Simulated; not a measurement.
AgBr under changes of volume

One of the cells (23.644 Å³/atom); the others are scaled copies at fixed shape and fractional positions:

```
CELL_PARAMETERS angstrom
0.00000 2.87015 2.87015
2.87015 0.00000 2.87015
2.87015 2.87015 0.00000
ATOMIC_POSITIONS crystal
Ag 0.00000 0.00000 0.00000
Br 0.50000 0.50000 0.50000
```

* Program: an electronic-structure code
* Functional: r2SCAN
* Potentials or basis: all-electron LAPW, scalar-relativistic
* Cutoff: 214 eV (chosen from the basis error)
* Basis error allowed: 0.001 eV/atom
* k mesh: 8 × 8 × 8
* Occupations: fermi-dirac, width 0.05 eV
* Spin: no spin polarisation

```tsv
volume (Å³/atom)	energy over the lowest point (meV/atom)	pressure (GPa)
22.225	?	?
22.698	15.02	3.4
23.171	6.73	2.2
23.644	1.85	1.1
24.116	0.00	0.2
24.589	0.82	-0.7
25.062	4.01	-1.4
```

**Question.** What does the run at 22.225 Å³/atom give?

**Answer.** Energy over the lowest point 27.17 meV/atom; pressure 4.8 GPa.

Worked out: A Birch-Murnaghan fit of order 3 (a polynomial in V^(-2/3)) to the other rows has its minimum at 24.20 Å³/atom with B0 = V·E''(V) = 45 GPa and B' = 5.2. It gives 27.17 meV/atom at 22.225 Å³/atom, against the run's 27.17, and -dE/dV = 4.8 GPa, against 4.8.

Energies are extrapolated to zero smearing.

Cost: 7 timed runs behind this (r2SCAN single point; inputs of 2 atoms) took 8 to 13 s of wall time each (median 8.8 s), on one thread of AMD EPYC 7R13 (Zen 3). Launch command: `dft run input.yaml --threads 1 --pin off --max-ram 3072MiB --backend cpu --events-out ev --progress --plain --runs-dir out`. The hosts were shared, and the program was a development build.
